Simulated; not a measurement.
Rough cost of magnetic runs on GdTlSe2 (R-3m), 2 threads of Arm Neoverse V1, on a shared host.

```
Gd Tl Se
1.0
     2.10778    1.21693    7.72529
    -2.10778    1.21693    7.72529
     0.00000   -2.43385    7.72529
Gd Tl Se
1 1 2
Cartesian
  0.0000 0.0000 11.5879
  0.0000 0.0000 0.0000
  0.0000 0.0000 17.7220
  0.0000 0.0000 5.4538
```

| run | functional, mesh | k points solved | bands | iterations | wall time (s) | peak memory (GiB) |
| --- | --- | --- | --- | --- | --- | --- |
| LAPW: U = 1.5 eV on Gd f | PBE, 7×7×7 | 44 | 75 | 11 | 99 | 1.2 |
| PAW: no U | PBE, 7×7×7 | 44 | 42 | 13 | 27 | 0.65 |
| PAW: U = 3 eV on Gd f, standard search for lower states | PBE, 7×7×7 | 44 | 42 | 13 | 26 | 0.78 |
| PAW: U = 4.5 eV on Gd f | PBE, 7×7×7 | 44 | 42 | 11 | 24 | 0.78 |
| PAW: U = 1.5 eV on Gd f | PBE, 7×7×7 | 44 | 42 | 12 | 25 | 0.78 |
| LAPW: U = 7 eV on Gd f | PBE, 7×7×7 | 44 | 75 | 11 | 99 | 1.2 |
| LAPW: no U | PBE, 7×7×7 | 44 | 75 | 12 | 97 | 1.1 |
| LAPW: U = 3 eV on Gd f | PBE, 7×7×7 | 44 | 75 | 11 | 99 | 1.2 |
| PAW: U = 3 eV on Gd f | PBE, 7×7×7 | 44 | 42 | 13 | 26 | 0.78 |

Task: Roughly how much dearer is an iteration by LAPW than by PAW among the runs with the first row's mesh and spin treatment (collinear)?

Result: About 4 times (medians of wall time over iterations; times from a shared host are rough).

Runs with the default search for lower states can spend part of their time in further cycles.
